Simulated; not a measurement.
## Random displacements in InGa3N4

These are results of DFT PBEsol, scalar-relativistic, plane waves, PAW, not measurements. The runs took a 420 eV cutoff, a Γ-centred 12×12×4 mesh and Gaussian smearing (0.05 eV). No spin polarisation. Energies are free energies at this smearing, counted from the undisturbed cell; pressure is positive in compression.

The undisturbed cell (as given, not relaxed at this level, and it needn't be the usual structure):

```xyz
8
Lattice="3.3056 0.0000 0.0000 -1.6528 2.8627 0.0000 0.0000 0.0000 10.8252" Properties=species:S:1:pos:R:3 pbc="T T T"
In    3.3056    0.0000   10.8093
Ga    1.6528    0.9542    2.8090
Ga    1.6528    0.9542    7.9891
Ga    3.3056    0.0000    5.3934
N     1.6528    0.9542    0.8656
N     1.6528    0.9542    6.0184
N     3.3056    0.0000    3.4255
N     3.3056    0.0000    8.6079
```

The atoms are displaced (Å, in the unstrained cell):

```csv
atom,ux,uy,uz
In1,0.426,0.000,-0.215
Ga2,-0.509,-0.182,0.201
Ga3,-0.131,0.423,0.081
Ga4,0.072,0.017,0.678
N5,-0.136,0.239,0.074
N6,0.025,0.245,-0.129
N7,0.906,-0.471,-0.490
N8,-0.653,-0.271,-0.199
```

Strain (Voigt, engineering shear): (0.0196, 0.0204, -0.0525, 0.0242, -0.1041, 0.0404).

(1) What are the energy change, the stress and the forces?

Answers

(1) ΔE = 2443.9 meV/atom; stress (xx, yy, zz, yz, xz, xy; compression positive) (6.30, 140.43, 16.23, 20.76, 0.70, 1.36) GPa.
```tsv
atom	Fx (eV/Å)	Fy	Fz
In1	-1.52	-1.26	2.28
Ga2	9.33	43.45	0.87
Ga3	10.97	-26.73	-6.44
Ga4	-0.29	5.16	-2.64
N5	1.33	1.41	-1.96
N6	-0.09	-4.38	0.70
N7	-9.23	-43.42	0.15
N8	-10.50	25.78	7.06
```

Cost: 1 run of about 1.7 core-minutes, on AMD EPYC 7R43 (Zen 3) (shared hosts).